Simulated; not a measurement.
Here is a calculation.

File input.yaml:

```yaml
crystal:
  lattice:
    - [0.0, 3.2825, 3.2825]
    - [3.2825, 0.0, 3.2825]
    - [3.2825, 3.2825, 0.0]
  atoms:
    - { symbol: Bi, position: [0.5, 0.5, 0.5] }
    - { symbol: La, position: [0.0, 0.0, 0.0] }
hamiltonian:
  xc: pbesol
  pseudopotentials: { kind: paw }
kpoints:
  mp_grid: { grid: [7, 7, 7] }
scf:
  occupations: { method: fermi_dirac, width: 0.05 }
output:
  forces: true
  stress: true
  eigenvalues: true
relax:
  f_tol: 0.01
  max_steps: 40
  cell: { stress_tol: 0.05, p_target: 30.0 }
```

Potentials or basis: built-in PAW.

Command:

```bash
$ dft run input.yaml --threads 2 --pin off --max-ram 5632MiB --backend cpu --events-out ev --progress --plain --runs-dir out
```

(1) Estimate the relaxed volume.

(2) What does it give for the band gap on the k mesh?

Answers

(1) 26.06 Å³/atom.

(2) none (metal or under the smearing width).

Caveat: the volume moved by over 15 %; spin-orbit coupling is left out, which moves the levels of the heavy elements; the PAW data sets come from PBE, with cores solved anew for the run's functional, which leaves a small shift of forces and pressure.

Timing: the PBEsol cell relaxation behind this (2 atoms in its input) took 5.8 s of wall time on 2 threads of Arm Neoverse V2, with a peak memory of 0.36 GiB. The host was shared, so the time is rough. The program was a development build.
